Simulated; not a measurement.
A crystal relaxed with r2SCAN has space group P6_3/mmc (No. 194) and a = 5.674 Å, c = 10.035 Å.

```tsv
atom	site	x	y	z
Xx	4f	0.3333	0.6667	0.5808
Xx	2b	0.0000	0.0000	0.7500
P	2c	0.6667	0.3333	0.7500
```

With r2SCAN the valence top lies at M and the conduction bottom at Γ, 0.61 eV higher; the smallest vertical gap, at Γ, is 0.71 eV. With HSE06 the valence top lies at M and the conduction bottom at Γ, 0.84 eV higher; the smallest vertical gap, at Γ, is 0.90 eV. Meshes: r2SCAN 6×6×4, HSE06 6×6×2.

Problem. Which element is Xx?
A. K
B. Rb
C. H
D. Li

Solution. A. Xx is K: K3P (P6_3/mmc) from a database structure. K has 4 P at 3.32–3.69 Å and 1 K at 3.40 Å; K has 3 P at 3.28 Å; P has 11 K at 3.28–3.69 Å.

(Simulation; spin polarisation is off.)

The meshes of the hybrids are coarse, so their gaps aren't converged to the digits shown.

Timing: 7 timed runs behind this (inputs of 8 atoms) took 8.5 to 85 s of wall time each (median 14 s), on 2 threads of AMD EPYC 7R13 (Zen 3), plus one NVIDIA H100 GPU for 2 of the runs. The hosts were shared, and the program was a development build.
